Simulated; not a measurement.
**CuBiSeO: a prediction, then the measurements**

The calculation used an electronic-structure code, DFT r2SCAN, scalar-relativistic, plane waves, PAW.

Cutoff 500 eV; k points 10×10×4 on the computed 8-atom cell (Γ-centred); Gaussian smearing, width 0.02 eV; no spin polarisation.

Relaxed structure, symmetry kept:

```
Cu Bi Se O
1.0
     3.91632    0.00000    0.00000
     0.00000    3.91632    0.00000
     0.00000    0.00000    9.03653
Cu Bi Se O
2 2 2 2
Direct
  0.00000 0.00000 0.50000
  0.50000 0.50000 0.50000
  0.00000 0.50000 0.86117
  0.50000 0.00000 0.13883
  0.50000 0.00000 0.67243
  0.00000 0.50000 0.32757
  0.50000 0.50000 0.00000
  0.00000 0.00000 0.00000
```

```
Space group                                                                                                                                 : P4/nmm (No. 129)
Volume per atom                                                                                                                             : 17.32 Å³
Formation energy from the elements' standard states (uncorrected)                                                                           : -0.724 eV/atom
Generalised Kohn–Sham band gap                                                                                                              : 0.56 eV, indirect from (0.174, 0.177, 0.000) to Z
Löwdin character of the top 1 eV of the valence band                                                                                        : Cu 3d 57 %, Se 4p 32 %
Löwdin character of the lowest 1 eV of the conduction band                                                                                  : Bi 6p 59 %, Se 4p 7 %, O 2s 7 %, unprojected 7 %
Electron masses at the edge by Cartesian direction of the standard setting (m_e; degenerate bands sorted by energy; no spin-orbit coupling) : x: 0.15; y: 0.15; z: 0.41
Hole masses at the edge by Cartesian direction of the standard setting (m_e; degenerate bands sorted by energy; no spin-orbit coupling)     : x: 0.46; y: 0.46; z: 1.2
Bulk modulus                                                                                                                                : 84 GPa
Its pressure derivative                                                                                                                     : 5.0
Bader charges (e)                                                                                                                           : Cu (2 in the cell) 0.38, Bi (2 in the cell) 1.77, Se (2 in the cell) -0.91, O (2 in the cell) -1.24
```

Spin-orbit coupling is left out, which matters for the bands of heavy elements.

A ferromagnetic start lost its moments in a first run, so spin was left out; other magnetic orders weren't tried.

**What was measured.**

From “Influence of Bi substitution with rare-earth elements on the transport properties of BiCuSeO oxyselenides”, 2021, arxiv:2104.10509, for a ceramic of CuBiSeO at 300 K: lattice constant a 3.9271 Å; lattice constant c 8.9278 Å.

Against the measured lattice constant a of CuBiSeO, 3.9271 Å (300 K; ceramic; the paper above), the calculated 3.916 Å is off by -0.3 %. Against the measured lattice constant c of CuBiSeO, 8.9278 Å (300 K; ceramic; the paper above), the calculated 9.037 Å is off by +1.2 %. The calculation is for 0 K without zero-point motion.

Cost: 10 runs of about 44 core-minutes in all, on Intel Xeon 6975P-C (Granite Rapids) (shared hosts).